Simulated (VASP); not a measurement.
# CdI2 (P-3m1) in VASP: notebook, part 2 of 2

VASP 6.6.1.

## 3. Single point, PBEsol

INCAR

```
ALGO = Normal ; EDIFF = 1E-6
ENCUT = 520 ; GGA = PS
ISIF = 2 ; ISMEAR = 0
LASPH = True ; LCHARG = False
LREAL = False ; LWAVE = False
NELM = 100 ; PREC = Accurate
SIGMA = 0.05
```

KPOINTS

```
k-points
0
Gamma
  7 7 4
```

POSCAR

```
CdI2
1.0
    4.2440000000      0.0000000000      0.0000000000
   -2.1220000000      3.6754118137      0.0000000000
    0.0000000000      0.0000000000      6.8590000000
I Cd
2 1
Direct
    0.6666666667      0.3333333333      0.7508000000
    0.3333333333      0.6666666667      0.2492000000
    0.0000000000      0.0000000000      0.0000000000
```

Potentials or basis: VASP PAW PBE potentials, release 54 (I, Cd).

Launch:

```console
$ cat potpaw_PBE.54/I/POTCAR potpaw_PBE.54/Cd/POTCAR > POTCAR
$ mpirun -np 1 vasp_std > vasp.out
```

OUTCAR:

```text
EDIFF = 1E-6
   ENCUT = 520
   GGA = PS
   ISIF = 2
   ISMEAR = 0
   LASPH = True
   LREAL = False
   NELM = 100
   PREC = Accurate

 ion  position               nearest neighbor table
   1  0.667  0.333  0.751-   3 2.99   3 2.99   3 2.99
   2  0.333  0.667  0.249-   3 2.99   3 2.99   3 2.99
   3  0.000  0.000  0.000-   1 2.99   2 2.99   1 2.99   2 2.99   1 2.99   2 2.99

  LATTYP: Found a hexagonal cell.
 ALAT       =     4.2440000000
 C/A-ratio  =     1.6161639962

  Lattice vectors:

 A1 = (   4.2440000000,   0.0000000000,   0.0000000000)
 A2 = (  -2.1220000000,   3.6754118137,   0.0000000000)
 A3 = (   0.0000000000,   0.0000000000,   6.8590000000)

Analysis of symmetry for initial positions (statically):
=====================================================================
 Subroutine PRICEL returns:
 Original cell was already a primitive cell.

 Routine SETGRP: Setting up the symmetry group for a
 hexagonal supercell.

 Subroutine GETGRP returns: Found 12 space group operations
 (whereof 12 operations were pure point group operations)
 out of a pool of 24 trial point group operations.

The static configuration has the point symmetry D_3d.

Analysis of symmetry for dynamics (positions and initial velocities):
=====================================================================
 Subroutine PRICEL returns:
 Original cell was already a primitive cell.

 Routine SETGRP: Setting up the symmetry group for a
 hexagonal supercell.

 Subroutine GETGRP returns: Found 12 space group operations
 (whereof 12 operations were pure point group operations)
 out of a pool of 24 trial point group operations.

The dynamic configuration has the point symmetry D_3d.

 Subroutine INISYM returns: Found 12 space group operations
 (whereof 12 operations are pure point group operations),
 and found     1 'primitive' translations

----------------------------------------------------------------------------------------

                                     Primitive cell

  volume of cell :     106.9898

  direct lattice vectors                    reciprocal lattice vectors
     4.244000000  0.000000000  0.000000000     0.235626767  0.136039177  0.000000000
    -2.122000000  3.675411814  0.000000000     0.000000000  0.272078355  0.000000000
     0.000000000  0.000000000  6.859000000     0.000000000  0.000000000  0.145793847

  length of vectors
     4.244000000  4.244000000  6.859000000     0.272078355  0.272078355  0.145793847

  position of ions in fractional coordinates (direct lattice)
     0.666666667  0.333333333  0.750800000
     0.333333333  0.666666667  0.249200000
     0.000000000  0.000000000  0.000000000

  ion indices of the primitive-cell ions
   primitive index   ion index
                 1           1
                 2           2
                 3           3

----------------------------------------------------------------------------------------

 KPOINTS: k-points

Automatic generation of k-mesh.
 Grid dimensions read from file:
 generate k-points for:    7    7    4

 Generating k-lattice:

  Cartesian coordinates                     Fractional coordinates (reciprocal lattice)
     0.033660967  0.019434168  0.000000000     0.142857143  0.000000000  0.000000000
     0.000000000  0.038868336  0.000000000     0.000000000  0.142857143  0.000000000
     0.000000000  0.000000000  0.036448462     0.000000000  0.000000000  0.250000000

  Length of vectors
     0.038868336  0.038868336  0.036448462

  Shift w.r.t. Gamma in fractional coordinates (k-lattice)
     0.000000000  0.000000000  0.000000000

 Subroutine IBZKPT returns following result:
 ===========================================

 Found     28 irreducible k-points:

 Following reciprocal coordinates:
            Coordinates               Weight
  0.000000  0.000000  0.000000      1.000000
  0.142857  0.000000  0.000000      6.000000
  0.285714  0.000000  0.000000      6.000000
  0.428571  0.000000  0.000000      6.000000
  0.142857  0.142857  0.000000      6.000000
  0.285714  0.142857  0.000000     12.000000
[... 16 lines left out ...]
  0.285714  0.000000  0.500000      6.000000
  0.428571  0.000000  0.500000      6.000000
 [... further k-points ...]
   k-points           NKPTS =     28   k-points in BZ     NKDIM =     28   number of bands    NBANDS=     17
   number of dos      NEDOS =    301   number of ions     NIONS =      3
   total plane-waves  NPLWV =  55296
   dimension x,y,z NGX =    32 NGY =   32 NGZ =   54
   dimension x,y,z NGXF=    64 NGYF=   64 NGZF=  108
   ions per type =               2   1
   NGX,Y,Z   is equivalent  to a cutoff of  12.54, 12.54, 13.09 a.u.
   NGXF,Y,Z  is equivalent  to a cutoff of  25.07, 25.07, 26.18 a.u.
 SYSTEM =  unknown system
   PREC   = accura    normal or accurate (medium, high low for compatibility)
   ISTART =      0    job   : 0-new  1-cont  2-samecut
   ICHARG =      2    charge: 1-file 2-atom 10-const
   ISPIN  =      1    spin polarized calculation?
   LNONCOLLINEAR =      F non collinear calculations
   LSORBIT =      F    spin-orbit coupling
   LASPH  =      T    aspherical Exc in radial PAW
   ENCUT  =  520.0 eV  38.22 Ry    6.18 a.u.   7.89  7.89 12.75*2*pi/ulx,y,z
   NELM   =    100;   NELMIN=  2; NELMDL= -5     # of ELM steps
   EDIFF  = 0.1E-05   stopping-criterion for ELM
   LREAL  =      F    real-space projection
   EDIFFG = 0.1E-04   stopping-criterion for IOM
   NSW    =      0    number of steps for IOM
   IBRION =     -1    ionic relax: 0-MD 1-quasi-New 2-CG
   NFREE  =      0    steps in history (QN), initial steepest desc. (CG)
   ISIF   =      2    stress and relaxation
   ISYM   =      2    0-nonsym 1-usesym 2-fastsym
   POTIM  = 0.5000    time-step for ionic-motion
   TEBEG  =    0.0;   TEEND  =   0.0 temperature during run
   PSTRESS=    0.0 pullay stress
   NELECT =      26.0000    total number of electrons
   NUPDOWN=      -1.0000    fix difference up-down
   EMIN   =  10.00;   EMAX   =-10.00  energy-range for DOS
   EFERMI =   0.00;   METHOD = LEGACY
   ISMEAR =     0;   SIGMA  =   0.05  broadening in eV -4-tet -1-fermi 0-gaus
   EFERMI_NEDOS =   21; number of points for ismear=-14 and -15
   IALGO  =     38    algorithm
   IMIX   =      4    mixing-type and parameters
     AMIX     =   0.40;   BMIX     =  1.00
     AMIX_MAG =   1.60;   BMIX_MAG =  1.00
  volume/ion in A,a.u.               =      35.66       240.67
  Fermi-wavevector in a.u.,A,eV,Ry     =   1.021610  1.930563 14.200229  1.043687
  Thomas-Fermi vector in A             =   2.155244
   LORBIT       =      0    0 simple, 1 ext, 2 COOP (PROOUT), +10 PAW based schemes
   GGA     = PS    functional components
   LHFCALC =     F    Hartree Fock is set to
   AEXX    =    0.0000 exact exchange contribution
   IVDW    =     0    specifies the selected vdW correction
   LEPSILON=     F    determine dielectric tensor
   LRPA    =     F    only Hartree local field effects (RPA)
 non-spin polarized calculation
 Gauss-broadening in eV      SIGMA  =   0.05
  energy-cutoff  :      520.00
  volume of cell :      106.99
 maximum number of plane-waves:      2900
   NGX = 15   NGY = 15   NGZ = 25

 number of electron      25.9999995 magnetization

 Free energy of the ion-electron system (eV)
  ---------------------------------------------------
  ext. energy  EPLUGINS =         0.00000000
  ---------------------------------------------------
  free energy    TOTEN  =        -6.37459190 eV

  energy without entropy =       -6.37459190  energy(sigma->0) =       -6.37459190

 E-fermi :   2.1812     XC(G=0):  -8.7568

 val. band max:        1.9135845720   @ k =   0.1429   0.0000   0.2500
 cond. band min:       4.2462192612   @ k =   0.0000   0.4286   0.2500
 fundamental gap:      2.3326346891
 Fermi energy:         2.1812267943

 k-point     1 :       0.0000    0.0000    0.0000
  band No.  band energies     occupation
      1     -10.2593      2.00000
      2      -9.5408      2.00000
      3      -5.6453      2.00000
      4      -5.6453      2.00000
      5      -5.5279      2.00000
      6      -5.4396      2.00000
[... 9 lines left out ...]
     16       8.1590      0.00000
     17       8.1590      0.00000
[... 441 lines left out ...]
 k-point    24 :       0.4286    0.0000    0.5000
  band No.  band energies     occupation
      1      -9.6288      2.00000
      2      -9.5291      2.00000
      3      -5.6069      2.00000
      4      -5.5394      2.00000
      5      -5.4294      2.00000
      6      -5.3805      2.00000
[... 9 lines left out ...]
     16       7.7357      0.00000
     17       8.4762      0.00000

 [... further k-points ...]
[... 5 lines left out ...]
  --------------------------------------------------------------------------------------
  -------------------------------------------------------------------------------------
  Total       -0.2177356     -0.2177356     -0.1080880     -0.0000000      0.0000000      0.0000000
  in kB       -3.2606026     -3.2606026     -1.6186230     -0.0000000      0.0000000      0.0000000
  external PRESSURE =      -2.7132761 kB  Pullay stress =       0.0000000 kB

 VOLUME and BASIS-vectors are now :
 -----------------------------------------------------------------------------
  energy-cutoff  :      520.00
  volume of cell :      106.99
      direct lattice vectors                 reciprocal lattice vectors
     4.244000000  0.000000000  0.000000000     0.235626767  0.136039177  0.000000000
    -2.122000000  3.675411814  0.000000000     0.000000000  0.272078355  0.000000000
     0.000000000  0.000000000  6.859000000     0.000000000  0.000000000  0.145793847

 POSITION                                       TOTAL-FORCE (eV/Angst)
 -----------------------------------------------------------------------------------
      2.12200      1.22514      5.14974         0.000000     -0.000000      0.069920
     -0.00000      2.45027      1.70926        -0.000000      0.000000     -0.069920
      0.00000      0.00000      0.00000         0.000000      0.000000      0.000000
 -----------------------------------------------------------------------------------
    total drift:                                0.000000     -0.000000      0.000000

  FREE ENERGIE OF THE ION-ELECTRON SYSTEM (eV)
  ---------------------------------------------------
  free  energy   TOTEN  =        -6.3745918992 eV

  energy  without entropy=       -6.3745918992  energy(sigma->0) =       -6.37459190
```

OSZICAR:

```text
N       E                     dE             d eps       ncg     rms          rms(c)
DAV:   1     0.164108889391E+03    0.16411E+03   -0.11636E+04   952   0.131E+03
DAV:   2     0.255814862033E+01   -0.16155E+03   -0.15804E+03  1189   0.278E+02
DAV:   3    -0.656092042052E+01   -0.91191E+01   -0.91038E+01  1057   0.677E+01
DAV:   4    -0.670860133348E+01   -0.14768E+00   -0.14767E+00  1466   0.818E+00
DAV:   5    -0.670928492223E+01   -0.68359E-03   -0.68358E-03  1230   0.512E-01    0.636E+00
DAV:   6    -0.640070787564E+01    0.30858E+00   -0.74115E-01  1001   0.982E+00    0.529E+00
DAV:   7    -0.637636868301E+01    0.24339E-01   -0.21384E-01  1085   0.311E+00    0.221E+00
DAV:   8    -0.637488594030E+01    0.14827E-02   -0.27678E-02  1061   0.205E+00    0.361E-01
DAV:   9    -0.637460088076E+01    0.28506E-03   -0.31090E-03  1219   0.676E-01    0.117E-01
DAV:  10    -0.637458605279E+01    0.14828E-04   -0.32516E-04  1091   0.196E-01    0.393E-02
DAV:  11    -0.637459185436E+01   -0.58016E-05   -0.22553E-05  1163   0.402E-02    0.176E-02
DAV:  12    -0.637459189919E+01   -0.44820E-07   -0.17279E-06   951   0.102E-02
   1 F= -.63745919E+01 E0= -.63745919E+01  d E =-.314962E-15
```

Wall time 43 s (1 thread of Intel Xeon Platinum 8488C (Sapphire Rapids), shared host); peak memory 0.24 GiB.

Results:

```yaml
Free_energy: -6.3746 eV
Pressure: -0.3 GPa
Largest_force: 0.070 eV/Å
Band_gap_on_the_k_mesh: 2.33 eV, indirect (least direct gap 2.50 eV)
```

Forces in eV/Å, atoms in the order of the input:
```
I    0.000  0.000  0.070
I    0.000  0.000 -0.070
Cd   0.000  0.000  0.000
```

Stress tensor (GPa, compression positive):
```
-0.33  0.00  0.00
 0.00 -0.33  0.00
 0.00  0.00 -0.16
```

Caveat: the PAW data sets were made with another functional, which shifts forces and pressure a little; spin-orbit coupling is left out, which moves the levels of the heavy elements; an odd mesh through Γ misses points on the zone boundary, where band edges often lie; this functional lacks dispersion, which binds the layers, so the pressure and a relaxed spacing across them are unreliable.

## 4. Single point, PBEsol

run.py

```python
from ase.calculators.vasp import Vasp
from ase.dft.bandgap import bandgap
from ase.spacegroup import crystal

atoms = crystal(
    ['I', 'Cd'],
    basis=[[0.6666666667, 0.3333333333, 0.7508], [0.0, 0.0, 0.0]],
    spacegroup=164,
    setting=1,
    cellpar=[4.244, 4.244, 6.859, 90.0, 90.0, 120.0],
    primitive_cell=True,
)
calc = Vasp(
    directory='calc',
    xc='pbesol',
    pp='PBE',
    setups='recommended',
    pp_version='54',
    prec='Accurate',
    encut=520,
    ediff=1e-06,
    ismear=0,
    sigma=0.05,
    lreal=False,
    lasph=True,
    nelm=80,
    algo='Normal',
    isif=2,
    lwave=False,
    lcharg=True,
    lelf=True,
    lvhar=True,
    kpts=[7, 7, 4],
    gamma=True,
)
atoms.calc = calc

print('energy (eV):', atoms.get_potential_energy())
print('free energy (eV):', atoms.get_potential_energy(force_consistent=True))
print('forces (eV/A):')
print(atoms.get_forces())
print('stress (eV/A^3, Voigt):', atoms.get_stress())
print('Fermi level (eV):', calc.get_fermi_level())
gap, top, bottom = bandgap(calc)
print('band gap (eV):', gap, 'from (spin, k, band)', top, 'to', bottom)
```

Potentials or basis: VASP PAW PBE potentials, release 54 (I, Cd).

Launch:

```console
$ python run.py
```

Standard output:

```text
energy (eV): -6.3745919
free energy (eV): -6.3745919
forces (eV/A):
[[-0.         -0.          0.06991967]
 [-0.          0.         -0.06991967]
 [ 0.          0.          0.        ]]
stress (eV/A^3, Voigt): [ 0.00203511  0.00203511  0.00101027 -0.         -0.          0.        ]
Fermi level (eV): 2.18122679
band gap (eV): 2.3326000000000002 from (spin, k, band) (0, np.int64(9), np.int64(12)) to (0, np.int64(14), np.int64(13))
```

OUTCAR:

```text
ENCUT = 520.000000
   EDIFF = 1.00e-06
   GGA = PS
   PREC = Accurate
   ISIF = 2
   ISMEAR = 0
   NELM = 80
[... 705 lines left out ...]
      2.12200      1.22514      5.14974        -0.000000     -0.000000      0.069920
     -0.00000      2.45027      1.70926        -0.000000      0.000000     -0.069920
      0.00000      0.00000      0.00000         0.000000      0.000000      0.000000
 -----------------------------------------------------------------------------------
    total drift:                                0.000000     -0.000000      0.000000

  FREE ENERGIE OF THE ION-ELECTRON SYSTEM (eV)
  ---------------------------------------------------
  free  energy   TOTEN  =        -6.3745918992 eV

  energy  without entropy=       -6.3745918992  energy(sigma->0) =       -6.37459190
```

INCAR:

```text
ENCUT = 520.000000
SIGMA = 0.050000
EDIFF = 1.00e-06
ALGO = Normal
GGA = PS
PREC = Accurate
ISIF = 2
ISMEAR = 0
NELM = 80
LASPH = .TRUE.
LCHARG = .TRUE.
LELF = .TRUE.
LVHAR = .TRUE.
LWAVE = .FALSE.
LREAL = .FALSE.
```

Wall time 48 s (1 thread of Intel Xeon Platinum 8488C (Sapphire Rapids), shared host); peak memory 0.24 GiB.

What came out:

| Quantity | Value |
| --- | --- |
| Free energy | -6.3746 eV |
| Pressure | -0.3 GPa |
| Largest force | 0.070 eV/Å |
| Band gap on the k mesh | 2.33 eV, indirect (least direct gap 2.50 eV) |

Forces in eV/Å, atoms in the order of the input:
```
I    0.000  0.000  0.070
I    0.000  0.000 -0.070
Cd   0.000  0.000  0.000
```

Stress tensor (GPa, compression positive):
```
-0.33  0.00  0.00
 0.00 -0.33  0.00
 0.00  0.00 -0.16
```

Levels at points of the mesh, in eV from the valence-band top:
| k point | band 11 | band 12 | band 13 | band 14 | band 15 | band 16 |
| --- | --- | --- | --- | --- | --- | --- |
| (0.00, 0.00, 0.00) | -0.16 | -0.16 | -0.14 | 2.36 | 4.31 | 6.25 |
| (0.00, 0.00, 0.50) | -0.44 | -0.01 | -0.01 | 3.53 | 4.35 | 6.04 |

Caveat: the PAW data sets were made with another functional, which shifts forces and pressure a little; spin-orbit coupling is left out, which moves the levels of the heavy elements; an odd mesh through Γ misses points on the zone boundary, where band edges often lie; this functional lacks dispersion, which binds the layers, so the pressure and a relaxed spacing across them are unreliable.

## 5. Single point, B3LYP+D3 (cell strained at random at fixed volume)

POSCAR

```
CdI2
1.0
    4.2872180000     -0.0737940000     -0.0549060000
   -2.2075170000      3.7467660000     -0.0000620000
   -0.0887370000     -0.0513490000      6.7303280000
I Cd
2 1
Cartesian
    2.0556825939      1.1611731707      5.0165055957
   -0.0647185939      2.4604498293      1.6588544043
    0.0000000000      0.0000000000      0.0000000000
```

INCAR.step1

```
ALGO = Normal
EDIFF = 1E-5
ENCUT = 520
GGA = PE
ISIF = 2
ISMEAR = -5
LASPH = True
LREAL = False
LWAVE = True
NBANDS = 20
NELM = 60
PREC = Accurate
SIGMA = 0.05
```

INCAR.step2

```
AEXX = 0.2
AGGAC = 0.81
AGGAX = 0.72
ALDAC = 0.19
ALGO = All
EDIFF = 1E-6
ENCUT = 520
GGA = B3
ISIF = 2
ISMEAR = -5
ISTART = 1
IVDW = 11
LASPH = True
LCHARG = True
LELF = True
LHFCALC = True
LREAL = False
LVHAR = True
LWAVE = False
NBANDS = 20
NELM = 60
PREC = Accurate
PRECFOCK = Fast
SIGMA = 0.05
```

KPOINTS

```
k-points
0
Monkhorst-Pack
  2 2 2
```

Potentials or basis: VASP PAW PBE potentials, release 64 (I, Cd).

Launch:

```console
$ cat potpaw_PBE.64/I/POTCAR potpaw_PBE.64/Cd/POTCAR > POTCAR
$ cp INCAR.step1 INCAR
$ mpirun -np 1 vasp_std > vasp.out
$ cp INCAR.step2 INCAR
$ mpirun -np 1 vasp_std > vasp.out
```

Wall time 2.8 min (1 thread of Intel Xeon Platinum 8488C (Sapphire Rapids), shared host); peak memory 0.23 GiB.

The run converged, but some of its settings lie outside the range that counts as converged, so its numbers aren't taken as properties of the crystal.

What came out:

| Item | Value |
| --- | --- |
| Free energy | -7.7927 eV |
| Pressure | 0.8 GPa |
| Largest force | 0.363 eV/Å |
| Dispersion energy per atom | -0.433 eV |

Caveat: the k mesh is coarse (spacing up to 0.86 Å⁻¹), so the values aren't converged, least of all with exact exchange; the PAW data sets were made with another functional, which shifts forces and pressure a little.

## 6. For comparison

An earlier run on the cell as given: functional PBE; potentials or basis VASP PAW PBE potentials, release 64 (I, Cd); cutoff 520 eV; k mesh 7 × 7 × 4; occupations fermi-dirac, width 0.05 eV; no spin polarisation.

* Pressure: 2.0 GPa
* Largest force: 0.144 eV/Å
* Band gap on the k mesh: 2.41 eV, indirect (least direct gap 2.61 eV)

## 7. The runs side by side

```tsv
level	potentials or basis	smearing	gap on the mesh (eV)	pressure (GPa)	largest force (eV/Å)
PBE	VASP PAW PBE potentials, release 64 (I, Cd)	gaussian 0.015 eV	2.41	2.0	0.14
PBEsol	VASP PAW PBE potentials, release 54 (I, Cd)	gaussian 0.05 eV	2.33	-0.3	0.07
PBE	VASP PAW PBE potentials, release 64 (I, Cd)	fermi-dirac 0.05 eV	2.41	2.0	0.14
```

Alike in all rows: task single point; no spin polarisation; cell as given; k mesh 7 × 7 × 4; cutoff (eV) 520.

Caveats: spin-orbit coupling is left out, which moves the levels of the heavy elements; an odd mesh through Γ misses points on the zone boundary, where band edges often lie; this functional lacks dispersion, which binds the layers, so the pressure and a relaxed spacing across them are unreliable; the PAW data sets were made with another functional, which shifts forces and pressure a little (some runs).

Absolute energies hang on the potentials; compare differences alone.
